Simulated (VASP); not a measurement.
# Energy and pressure at two fixed cells: nonlocal term not switched on

Each of these inputs has this fault, where another one for the same material works. The last column compares the two results.

| Material | Functional | What happens |
|---|---|---|
| CoO, R3m (no. 160) | PBE+rVV10L | stops |
| BN, R3m (no. 160) | optPBE-vdW | pressure 9.16 in place of 3.34 GPa; gap on the mesh 4.644 in place of 4.404 eV |
| C, R-3m (no. 166) | rev-vdW-DF2 | pressure 7.38 in place of 1.58 GPa; gap on the mesh 3.849 in place of 3.680 eV |
| NiO, R3m (no. 160) | rVV10 | stops |
| ZnO, P1 (no. 1) | rVV10 | stops |
| GaAs, R3m (no. 160) | BEEF-vdW | pressure 7.89 in place of 4.62 GPa; energy difference -33.9 in place of -20.3 meV/atom |
| CdTe, R3m (no. 160) | optB88-vdW | pressure 7.34 in place of 3.98 GPa; energy difference -40.0 in place of -19.7 meV/atom |
| InP, R3m (no. 160) | PBE+rVV10L | stops |

VASP's message: «XC_FOCK_READER: LUSE_VDW needs to be set to .TRUE. for using nonlocal van der Waals functionals».

The input for CoO that works:

INCAR:
```
SYSTEM = CoO
ALGO = Normal
BPARAM = 10
CPARAM = 0.0093
EDIFF = 1E-7
ENCUT = 520
GGA = PE
GGA_COMPAT = .FALSE.
ISIF = 2
ISMEAR = 0
ISPIN = 2
IVDW_NL = 2
KPAR = 4
LASPH = .TRUE.
LCHARG = .FALSE.
LMAXMIX = 4
LORBIT = 11
LREAL = .FALSE.
LUSE_VDW = .TRUE.
LWAVE = .FALSE.
MAGMOM = 2 0
NBANDS = 18
NELM = 150
PREC = Accurate
SIGMA = 0.02
```

KPOINTS:
```
Automatic mesh
0
Gamma
  8 8 8
  0 0 0
```

POSCAR.step1:
```
CoO
1.0
    0.0000000000      2.1526053330      2.1526053330
    2.1526053330      0.0000000000      2.1526053330
    2.1526053330      2.1526053330      0.0000000000
Co O
1 1
Direct
    0.0000000000      0.0000000000      0.0000000000
    0.5067716400      0.5067716400      0.5067716400
```

POSCAR.step2:
```
CoO
1.0
    0.0000000000      2.1315000000      2.1315000000
    2.1315000000      0.0000000000      2.1315000000
    2.1315000000      2.1315000000      0.0000000000
Co O
1 1
Direct
    0.0000000000      0.0000000000      0.0000000000
    0.5067716400      0.5067716400      0.5067716400
```

Commands (each step's output is kept before the next begins):
```
cat potpaw_PBE.64/Co/POTCAR potpaw_PBE.64/O/POTCAR > POTCAR
cp POSCAR.step1 POSCAR
mpirun -np 4 vasp_std > vasp.out
rm WAVECAR CHG
cp POSCAR.step2 POSCAR
mpirun -np 4 vasp_std > vasp.out
```

Changes against the working input:
```
- LUSE_VDW = True
```

The working inputs serve as the yardstick here. Their own meshes and cutoffs needn't be converged.
